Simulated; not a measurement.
# TiRh: response to a shear that moves c along a

A series on TiRh: a shear that moves c along a, +0 to +6 %; the cell is held and the atoms relax. Wanted: energy, stress and any gap along the series.

Method: DFT PBEsol, scalar-relativistic, plane waves, PAW.

2 further runs of the same task are left out: 2 set aside as unsound or not needed.

**1. Starting point**

It takes space group P4/mmm (No. 123, tetragonal). The conventional cell has a = 2.926 Å, b = 2.926 Å, c = 3.370 Å, α = 90.00°, β = 90.00°, γ = 90.00°. Ti (site symmetry 4/mmm) is surrounded by 8 Rh at 2.67 Å and 4 Ti at 2.93 Å. Rh (site symmetry 4/mmm) has 8 Ti at 2.67 Å and 4 Rh at 2.93 Å in its first shell of neighbours.

Structure file:

```cif
data_structure
_symmetry_space_group_name_H-M 'P4/mmm'
_symmetry_Int_Tables_number 123
_cell_length_a 2.9264
_cell_length_b 2.9264
_cell_length_c 3.3702
_cell_angle_alpha 90.000
_cell_angle_beta 90.000
_cell_angle_gamma 90.000
_cell_volume 28.86
loop_
_atom_site_label
_atom_site_type_symbol
_atom_site_symmetry_multiplicity
_atom_site_Wyckoff_symbol
_atom_site_fract_x
_atom_site_fract_y
_atom_site_fract_z
_atom_site_occupancy
Ti1 Ti 1 d 0.50000 0.50000 0.50000 1
Rh1 Rh 1 a 0.00000 0.00000 0.00000 1
```

It is the result of an earlier relaxation at this level (volume 14.43 Å³/atom; gap on the mesh: none (metal)).

The unstrained cell comes from an earlier run at this level (2 atoms, E(σ→0) -8814.1375 eV, gap none (metal)).

**2. The cell strained by +1.0 %**

The input, input.yaml:

```yaml
crystal:
  lattice:
    - [2.9263504185, 0.0, 0.0]
    - [0.0, 2.9263504185, 0.0]
    - [0.0337021125, 0.0, 3.3702112462]
  atoms:
    - { symbol: Ti, position: [0.5, 0.5, 0.5] }
    - { symbol: Rh, position: [0.0, 0.0, 0.0] }
basis:
  ecutwfc: 420
kpoints:
  mp_grid: { grid: [18, 18, 16] }
hamiltonian:
  xc: pbesol
scf:
  occupations: { method: gaussian, width: 0.1 }
output:
  forces: true
  stress: true
  eigenvalues: true
  write_density: true
  write_potential: true
  elf: true
  volumetric_format: npy
```

The run is started by

```bash
> dft run input.yaml --threads 1 --pin off --max-ram 2560MiB --backend cpu --events-out ev --progress --plain --runs-dir out
```

The program printed:

```text
Warning: RAYON_NUM_THREADS=1 ignored (pool sized by the plan → 1); use --threads N
Engine: dft, aarch64-unknown-linux-gnu
Pseudopotentials: kind: paw
Pseudopotential: Ti, paw, valence charge 12, recommended cutoff 420 eV (normal), Ti.paw
Pseudopotential: Rh, paw, valence charge 17, recommended cutoff 420 eV (normal), Rh.paw
Functional definition: PBEsol
  exchange = pbesol_x
  correlation = pbesol_c
Crystal: 2 atoms, lattice volume = 28.861 Å³
Basis set: ecut = 420 eV, 563 PW (Γ), exchange–correlation on 40×40×48 points (8 copies of the dense FFT grid, shifted against one another)
Bands: 19, of which v1, the nominal top of the filled ones, is band 15 counted from 1 (14 counted from 0)
Symmetry: 4 space group operations
Space group: P2/m (ITA 10), of the structure as read, at distance tolerance 3.1e-5 Å
k-points: 1460 of 5184
Non-local potential: Ti, projectors of the file, l = 0: 3, l = 1: 2, l = 2: 3, l = 3: 1
Non-local potential: Rh, projectors of the file, l = 0: 3, l = 1: 2, l = 2: 2, l = 3: 1
PAW form: soft (Blöchl's): semilocal exchange-correlation on the pseudo side does not see the compensation charge
PAW frozen core: Ti, regenerated for the run's functional, and the local potential with it (the file was generated under x = pbe(κ = 0.804, μ = 0.2195149727645171), c = pbe(β = 0.06672455060314922))
PAW frozen core: Rh, regenerated for the run's functional, and the local potential with it (the file was generated under x = pbe(κ = 0.804, μ = 0.2195149727645171), c = pbe(β = 0.06672455060314922))
PAW one-centre angular grid: Ti, 590 points (default); XC on 64 Gauss nodes
PAW one-centre angular grid: Rh, 590 points (default); XC on 64 Gauss nodes
Initial density: superposition of atomic densities (neutral atoms: chi_scale 0, normalization atom), corrected by the library's trained network
Initial wavefunctions: pseudopotential atomic-orbital guess
Functional: x = pbesol(κ = 0.804, μ = 0.12345679012345678), c = pbesol(β = 0.046)
SCF iter   1: F=—  HF=-8814.149437 eV  |F-HF|=—  |Δ(HF+E_count)|=         —  Δρ=1.01e-2  dr2=2.67e-2  ethr=1.77e-3  ⟨swp⟩=4.1  Hψ=107806  notcnv=0
preconditioner: auto → none  [metal: Δε(μ)=0.001 eV  Ē_g=4.864 eV  σ=0.100 eV  W_gap=0.00  n_scr=6 (ndim 8)  ℏωp=24.9 eV  f_vac=0.000  D(μ)=2.47/eV (n_scr^D=28)  sad-step TF]
SCF iter   2: F=—  HF=-8814.144864 eV  |F-HF|=—  |Δ(HF+E_count)|=   4.57e-3  Δρ=4.69e-3  dr2=6.49e-3  ethr=9.19e-5  ⟨swp⟩=2.0  Hψ=44642  notcnv=0  defer=206
SCF iter   3: F=—  HF=-8814.143363 eV  |F-HF|=—  |Δ(HF+E_count)|=   1.50e-3  Δρ=5.45e-4  dr2=8.39e-5  ethr=2.24e-5  ⟨swp⟩=2.0  Hψ=36168  notcnv=0  defer=206
SCF iter   4: F=—  HF=-8814.143337 eV  |F-HF|=—  |Δ(HF+E_count)|=   2.58e-5  Δρ=1.41e-4  dr2=4.08e-6  ethr=2.89e-7  ⟨swp⟩=2.3  Hψ=47395  notcnv=0  defer=206
SCF iter   5: F=—  HF=-8814.143336 eV  |F-HF|=—  |Δ(HF+E_count)|=   1.28e-6  Δρ=2.59e-5  dr2=1.48e-7  ethr=1.41e-8  ⟨swp⟩=2.6  Hψ=44963  notcnv=0  defer=206
SCF iter   6: F=-8814.143336 eV  HF=-8814.143336 eV  |F-HF|=2.15e-9  |Δ(HF+E_count)|=   1.96e-8  Δρ=3.81e-6  dr2=2.69e-9  ethr=3.45e-10  ⟨swp⟩=7.5  Hψ=154033  notcnv=0
SCF 1 converged in 6 iterations: F = -8814.143336 eV  dr2 = 2.69e-9
SCF converged after 6 iterations
Free energy (F): -8814.143336 eV
Harris-Foulkes:  -8814.143336 eV  (|F-HF|=2.15e-9)
Internal energy: -8814.130661 eV  (E = F + TS)
E sigma→0 (E₀):  -8814.136999 eV
Entropy (-TS):   -0.012674 eV (-6.337 meV/atom)
Fermi energy:    19.076164 eV
--- Per-component energies (eV) ---
  E_band       = -241.182604
  E_kinetic    = 847.832890
  E_local      = -2413.801994  (includes V_loc(G=0)·N_el)
  E_nonlocal   = 364.459760
  E_hartree    = 901.755168
  E_xc         = -318.869515
  E_vxc        = -401.542720  (∫ρ·V_xc dr)
  E_paw        = -4545.950634  (= ΣΔE_a)
  E_vpaw       = -441.644674  (= ΣTr[D̂ρ^β])
  E_aug_tail   = 0.000911  (compensation charges beyond the density's cutoff)
  E_ewald      = -3649.972831
  E_core_change = 0.415584  (= ΣΔE_core)
  E_smearing   = -0.012674  (= −TS)
  E_closure    = 0.000000  (closes the sum)
  Σ components = -8814.143336   (vs F -8814.143336, Δ=0.00e0)
--- Forces (eV/Å), atoms counted from 1 ---
  atom   1  Ti     0.00000000     0.00000000     0.00000000
  atom   2  Rh     0.00000000     0.00000000     0.00000000
  max |Σ_I F_I| component: 0.00e0 eV/Å
--- Stress (GPa, compression-positive) ---
       -0.187904       0.000000      -0.552302
        0.000000      -0.205896       0.000000
       -0.552302       0.000000       0.630846
  P = ⅓ Tr σ = 0.0790 GPa (0.790 kbar)
--- Band table (eV; the first three rows and the last of 1460) ---
  k-point 0: bands = ["-59.7460", "-38.0177", "-27.6562", "-27.5988", "-27.5974", "-14.3277", "-14.1940", "-14.1936", "11.5075", "13.6495", "13.8150", "16.5733", "16.5751", "17.4338", "19.3130", "20.4360", "21.7817", "21.9206", "21.9315"]
  k-point 1: bands = ["-59.7459", "-38.0177", "-27.6569", "-27.5987", "-27.5972", "-14.3322", "-14.1942", "-14.1938", "11.5730", "13.6891", "13.8409", "16.5809", "16.5825", "17.4464", "19.2598", "20.4191", "21.7544", "21.8309", "21.8476"]
  k-point 2: bands = ["-59.7457", "-38.0175", "-27.6591", "-27.5982", "-27.5968", "-14.3450", "-14.1947", "-14.1944", "11.7659", "13.8045", "13.9169", "16.6033", "16.6048", "17.4828", "19.1067", "20.3628", "21.5823", "21.5880", "21.7153"]
  k-point 1459: bands = ["-59.7187", "-37.9336", "-27.7461", "-27.7456", "-27.6512", "-14.5085", "-14.5080", "-14.3653", "14.6240", "15.1575", "15.1578", "16.9035", "17.5231", "17.5245", "18.0146", "18.8193", "21.4014", "22.1807", "27.9868"]
```

Run time: 75 s. Hardware: 1 thread of Arm Neoverse N1, shared host; peak memory 0.85 GiB.

Density in a lattice plane of the grid's cell (edges 2.93 and 3.37 Å, at 0.000 of the third edge), which holds Rh.

Values in e/Å³, 12 rows by 10 columns:
```
11.69  8.91  3.94  1.10  0.37  0.29  0.37  1.08  3.86  8.84
 5.69  4.35  1.89  0.66  0.32  0.27  0.31  0.64  1.81  4.27
 1.66  1.28  0.69  0.40  0.27  0.24  0.27  0.38  0.66  1.25
 0.48  0.44  0.35  0.27  0.23  0.22  0.23  0.27  0.34  0.43
 0.25  0.24  0.23  0.22  0.20  0.20  0.20  0.21  0.23  0.24
 0.21  0.21  0.21  0.20  0.20  0.19  0.20  0.20  0.21  0.21
 0.25  0.24  0.23  0.21  0.20  0.20  0.20  0.22  0.23  0.24
 0.48  0.43  0.34  0.27  0.23  0.22  0.23  0.27  0.35  0.44
 1.66  1.25  0.66  0.38  0.27  0.24  0.27  0.40  0.69  1.28
 5.69  4.27  1.81  0.64  0.31  0.27  0.32  0.66  1.89  4.35
11.69  8.84  3.86  1.08  0.37  0.29  0.37  1.10  3.94  8.91
15.14 11.35  5.01  1.37  0.40  0.30  0.40  1.37  5.01 11.35
```
Columns run along the first of these edges and rows up along the second, over one cell in 10 and 12 even steps from the bottom left corner. Atoms in the plane (fractional): Rh at (0.00, 0.00).

ELF in the same plane.

Values, 12 rows by 10 columns:
```
0.76 0.74 0.60 0.31 0.24 0.35 0.25 0.30 0.59 0.74
0.67 0.62 0.45 0.27 0.31 0.39 0.31 0.27 0.45 0.61
0.41 0.37 0.30 0.30 0.38 0.42 0.38 0.30 0.30 0.37
0.25 0.26 0.31 0.36 0.38 0.38 0.37 0.36 0.31 0.26
0.30 0.32 0.36 0.35 0.31 0.28 0.30 0.35 0.36 0.32
0.33 0.35 0.37 0.33 0.26 0.23 0.26 0.33 0.37 0.35
0.30 0.32 0.36 0.35 0.30 0.28 0.31 0.35 0.36 0.32
0.25 0.26 0.31 0.36 0.37 0.38 0.38 0.36 0.31 0.26
0.41 0.37 0.30 0.30 0.38 0.42 0.38 0.30 0.30 0.37
0.67 0.61 0.45 0.27 0.31 0.39 0.31 0.27 0.45 0.62
0.76 0.74 0.59 0.30 0.25 0.35 0.24 0.31 0.60 0.74
0.77 0.76 0.65 0.33 0.22 0.32 0.22 0.33 0.65 0.76
```
Columns run along the first of these edges and rows up along the second, over one cell in 10 and 12 even steps from the bottom left corner. Atoms in the plane (fractional): Rh at (0.00, 0.00).

Both are smooth fields of the valence electrons: close to the nuclei they are not physical.

The cell is held at each strain. Atoms start from the nearest strain of the same sign that is done. Symmetry fixes all atoms here, so a single point is enough.

**3. Strain +2.0 %**

input.yaml: that of step 2 with these lines changed.

```diff
@@ -4,3 +4,3 @@
     - [0.0, 2.9263504185, 0.0]
-    - [0.0337021125, 0.0, 3.3702112462]
+    - [0.0674042249, 0.0, 3.3702112462]
   atoms:
@@ -20,5 +20 @@
   eigenvalues: true
-  write_density: true
-  write_potential: true
-  elf: true
-  volumetric_format: npy
```

The run is started by

```bash
> dft run input.yaml --threads 1 --pin off --max-ram 2560MiB --backend cpu --events-out ev --progress --plain --runs-dir out
```

The program printed (excerpt; [...] marks lines left out):

```text
Warning: RAYON_NUM_THREADS=1 ignored (pool sized by the plan → 1); use --threads N
[...]
[... 4 set-up lines as earlier in the session ...]
[...]
Crystal: 2 atoms, lattice volume = 28.861 Å³
Basis set: ecut = 420 eV, 563 PW (Γ), exchange–correlation on 40×40×48 points (8 copies of the dense FFT grid, shifted against one another)
Bands: 19, of which v1, the nominal top of the filled ones, is band 15 counted from 1 (14 counted from 0)
[... 2 set-up lines as earlier in the session ...]
k-points: 1460 of 5184
[...]
SCF iter   1: F=—  HF=-8814.147943 eV  |F-HF|=—  |Δ(HF+E_count)|=         —  Δρ=1.01e-2  dr2=2.68e-2  ethr=1.77e-3  ⟨swp⟩=4.2  Hψ=107829  notcnv=0
[...]
SCF converged after 6 iterations
Free energy (F): -8814.141831 eV
[...]
E sigma→0 (E₀):  -8814.135544 eV
Entropy (-TS):   -0.012574 eV (-6.287 meV/atom)
Fermi energy:    19.075561 eV
[...]
--- Forces (eV/Å), atoms counted from 1 ---
  atom   1  Ti     0.00000000     0.00000000     0.00000000
  atom   2  Rh     0.00000000     0.00000000    -0.00000000
[...]
--- Stress (GPa, compression-positive) ---
       -0.150355      -0.000000      -1.122280
       -0.000000      -0.216069      -0.000000
       -1.122280      -0.000000       0.689648
  P = ⅓ Tr σ = 0.1077 GPa (1.077 kbar)
--- Band table (eV; the first three rows and the last of 1460) ---
  k-point 0: bands = ["-59.7463", "-38.0172", "-27.6603", "-27.5994", "-27.5939", "-14.3279", "-14.1938", "-14.1924", "11.5079", "13.6495", "13.8142", "16.5637", "16.5708", "17.4402", "19.3174", "20.4377", "21.7598", "21.9190", "21.9571"]
[...]
```

It took 71 s on 1 thread of Arm Neoverse N1, shared host; peak memory 0.89 GiB.

**4. Strain +3.0 %**

input.yaml: that of step 3 with these lines changed.

```diff
@@ -4,3 +4,3 @@
     - [0.0, 2.9263504185, 0.0]
-    - [0.0674042249, 0.0, 3.3702112462]
+    - [0.1011063374, 0.0, 3.3702112462]
   atoms:
```

The run is started by

```bash
> dft run input.yaml --threads 1 --pin off --max-ram 2560MiB --backend cpu --events-out ev --progress --plain --runs-dir out
```

The program printed (excerpt; [...] marks lines left out):

```text
Warning: RAYON_NUM_THREADS=1 ignored (pool sized by the plan → 1); use --threads N
[...]
[... 4 set-up lines as earlier in the session ...]
[...]
Crystal: 2 atoms, lattice volume = 28.861 Å³
Basis set: ecut = 420 eV, 559 PW (Γ), exchange–correlation on 40×40×48 points (8 copies of the dense FFT grid, shifted against one another)
Bands: 19, of which v1, the nominal top of the filled ones, is band 15 counted from 1 (14 counted from 0)
[... 2 set-up lines as earlier in the session ...]
k-points: 1460 of 5184
[...]
SCF iter   1: F=—  HF=-8814.145412 eV  |F-HF|=—  |Δ(HF+E_count)|=         —  Δρ=1.01e-2  dr2=2.70e-2  ethr=1.77e-3  ⟨swp⟩=4.1  Hψ=107804  notcnv=0
[...]
SCF iter   6: F=-8814.139280 eV  HF=-8814.139280 eV  |F-HF|=2.07e-9  |Δ(HF+E_count)|=   2.35e-8  Δρ=3.77e-6  dr2=2.66e-9  ethr=3.45e-10  ⟨swp⟩=4.5  Hψ=87689  notcnv=0
[...]
SCF converged after 6 iterations
Free energy (F): -8814.139280 eV
[...]
E sigma→0 (E₀):  -8814.133048 eV
Entropy (-TS):   -0.012464 eV (-6.232 meV/atom)
Fermi energy:    19.074766 eV
[...]
--- Forces (eV/Å), atoms counted from 1 ---
  atom   1  Ti     0.00000000     0.00000000     0.00000000
  atom   2  Rh     0.00000000     0.00000000     0.00000000
[...]
--- Stress (GPa, compression-positive) ---
       -0.094228       0.000000      -1.712860
        0.000000      -0.222667       0.000000
       -1.712860       0.000000       0.785268
  P = ⅓ Tr σ = 0.1561 GPa (1.561 kbar)
--- Band table (eV; the first three rows and the last of 1460) ---
  k-point 0: bands = ["-59.7467", "-38.0163", "-27.6663", "-27.6001", "-27.5891", "-14.3281", "-14.1934", "-14.1904", "11.5085", "13.6494", "13.8129", "16.5481", "16.5635", "17.4506", "19.3247", "20.4406", "21.7328", "21.9165", "21.9904"]
[...]
```

Wall time 54 s (1 thread of Arm Neoverse N1, shared host); peak memory 0.88 GiB.

**5. The cell strained by +4.0 %**

input.yaml: that of step 4 with these lines changed.

```diff
@@ -4,3 +4,3 @@
     - [0.0, 2.9263504185, 0.0]
-    - [0.1011063374, 0.0, 3.3702112462]
+    - [0.1348084498, 0.0, 3.3702112462]
   atoms:
```

The run is started by

```bash
> dft run input.yaml --threads 1 --pin off --max-ram 2560MiB --backend cpu --events-out ev --progress --plain --runs-dir out
```

The program printed (excerpt; [...] marks lines left out):

```text
Warning: RAYON_NUM_THREADS=1 ignored (pool sized by the plan → 1); use --threads N
[...]
[... 4 set-up lines as earlier in the session ...]
[...]
Crystal: 2 atoms, lattice volume = 28.861 Å³
Basis set: ecut = 420 eV, 559 PW (Γ), exchange–correlation on 40×40×48 points (8 copies of the dense FFT grid, shifted against one another)
Bands: 19, of which v1, the nominal top of the filled ones, is band 15 counted from 1 (14 counted from 0)
[... 2 set-up lines as earlier in the session ...]
k-points: 1460 of 5184
[...]
SCF iter   1: F=—  HF=-8814.141833 eV  |F-HF|=—  |Δ(HF+E_count)|=         —  Δρ=1.02e-2  dr2=2.74e-2  ethr=1.77e-3  ⟨swp⟩=4.1  Hψ=107900  notcnv=0
[...]
SCF iter   6: F=-8814.135651 eV  HF=-8814.135651 eV  |F-HF|=2.14e-9  |Δ(HF+E_count)|=   2.68e-8  Δρ=3.85e-6  dr2=2.79e-9  ethr=3.45e-10  ⟨swp⟩=4.5  Hψ=87689  notcnv=0
[...]
SCF converged after 6 iterations
Free energy (F): -8814.135651 eV
[...]
E sigma→0 (E₀):  -8814.129472 eV
Entropy (-TS):   -0.012358 eV (-6.179 meV/atom)
Fermi energy:    19.073921 eV
[...]
--- Forces (eV/Å), atoms counted from 1 ---
  atom   1  Ti     0.00000000     0.00000000    -0.00000000
  atom   2  Rh     0.00000000     0.00000000     0.00000000
[...]
--- Stress (GPa, compression-positive) ---
       -0.025439      -0.000000      -2.317850
       -0.000000      -0.213479      -0.000000
       -2.317850      -0.000000       0.914142
  P = ⅓ Tr σ = 0.2251 GPa (2.251 kbar)
--- Band table (eV; the first three rows and the last of 1460) ---
  k-point 0: bands = ["-59.7473", "-38.0153", "-27.6736", "-27.6013", "-27.5835", "-14.3284", "-14.1928", "-14.1880", "11.5094", "13.6491", "13.8113", "16.5270", "16.5534", "17.4644", "19.3347", "20.4446", "21.7040", "21.9130", "22.0276"]
[...]
```

It took 54 s on 1 thread of Arm Neoverse N1, shared host; peak memory 0.88 GiB.

**6. The cell strained by +6.0 %**

input.yaml: that of step 5 with these lines changed.

```diff
@@ -4,3 +4,3 @@
     - [0.0, 2.9263504185, 0.0]
-    - [0.1348084498, 0.0, 3.3702112462]
+    - [0.2022126748, 0.0, 3.3702112462]
   atoms:
```

The run is started by

```bash
> dft run input.yaml --threads 1 --pin off --max-ram 2560MiB --backend cpu --events-out ev --progress --plain --runs-dir out
```

The program printed (excerpt; [...] marks lines left out):

```text
Warning: RAYON_NUM_THREADS=1 ignored (pool sized by the plan → 1); use --threads N
[...]
[... 4 set-up lines as earlier in the session ...]
[...]
Crystal: 2 atoms, lattice volume = 28.861 Å³
Basis set: ecut = 420 eV, 565 PW (Γ), exchange–correlation on 40×40×48 points (8 copies of the dense FFT grid, shifted against one another)
Bands: 19, of which v1, the nominal top of the filled ones, is band 15 counted from 1 (14 counted from 0)
[... 2 set-up lines as earlier in the session ...]
k-points: 1460 of 5184
[...]
SCF iter   1: F=—  HF=-8814.131455 eV  |F-HF|=—  |Δ(HF+E_count)|=         —  Δρ=1.03e-2  dr2=2.85e-2  ethr=1.77e-3  ⟨swp⟩=4.1  Hψ=107916  notcnv=0
[...]
at k=1363 the final solves saw a level below the highest band solved there and did not take it into the band table (ε = 27.5229 eV); see output.eigenvalues in the input reference. By the run's occupations it would hold under 1e-12 electrons
[...]
SCF converged after 6 iterations
Free energy (F): -8814.125088 eV
[...]
E sigma→0 (E₀):  -8814.119019 eV
Entropy (-TS):   -0.012139 eV (-6.070 meV/atom)
Fermi energy:    19.072785 eV
[...]
--- Forces (eV/Å), atoms counted from 1 ---
  atom   1  Ti     0.00000000     0.00000000     0.00000000
  atom   2  Rh     0.00000000     0.00000000     0.00000000
[...]
--- Stress (GPa, compression-positive) ---
        0.117889       0.000000      -3.550202
        0.000000      -0.099748       0.000000
       -3.550202       0.000000       1.262673
  P = ⅓ Tr σ = 0.4269 GPa (4.269 kbar)
--- Band table (eV; the first three rows and the last of 1460) ---
  k-point 0: bands = ["-59.7496", "-38.0129", "-27.6910", "-27.6047", "-27.5720", "-14.3295", "-14.1917", "-14.1827", "11.5119", "13.6473", "13.8075", "16.4701", "16.5247", "17.4998", "19.3623", "20.4556", "21.6456", "21.9030", "22.1084"]
[...]
```

Wall time 70 s (1 thread of Arm Neoverse N1, shared host); peak memory 0.89 GiB.

**7. Energy and stress against strain (a metal throughout)**

Lengths are those of the vectors of the cell that was run; stresses in GPa:

| strain (%) | ΔE (meV/atom) | a (Å) | b (Å) | c (Å) | σxx | σyy | σzz | σyz | σxz | σxy |
| --- | --- | --- | --- | --- | --- | --- | --- | --- | --- | --- |
| +0.0 | 0.0 | 2.926 | 2.926 | 3.370 | -0.20 | -0.20 | 0.61 | 0.00 | 0.00 | 0.00 |
| +1.0 | 0.2 | 2.926 | 2.926 | 3.370 | -0.19 | -0.21 | 0.63 | 0.00 | -0.55 | 0.00 |
| +2.0 | 1.0 | 2.926 | 2.926 | 3.371 | -0.15 | -0.22 | 0.69 | 0.00 | -1.12 | 0.00 |
| +3.0 | 2.2 | 2.926 | 2.926 | 3.372 | -0.09 | -0.22 | 0.79 | 0.00 | -1.71 | 0.00 |
| +4.0 | 4.0 | 2.926 | 2.926 | 3.373 | -0.03 | -0.21 | 0.91 | 0.00 | -2.32 | 0.00 |
| +6.0 | 9.2 | 2.926 | 2.926 | 3.376 | 0.12 | -0.10 | 1.26 | 0.00 | -3.55 | 0.00 |

ΔE is over the unstrained cell. Stress in GPa, positive in compression, on the Cartesian axes of the input. 

**8. Outcome**

```
                                  quantity                   value
                       largest energy cost  9.2 meV/atom at +6.0 %
(1/V) d²E/dε², parabola through all points                  59 GPa
```

In words: A parabola through all points has a curvature of 59 GPa, a rough value of the shear constant of this plane and direction. On this cell's mesh the unstrained reference holds a stress of up to 0.61 GPa.
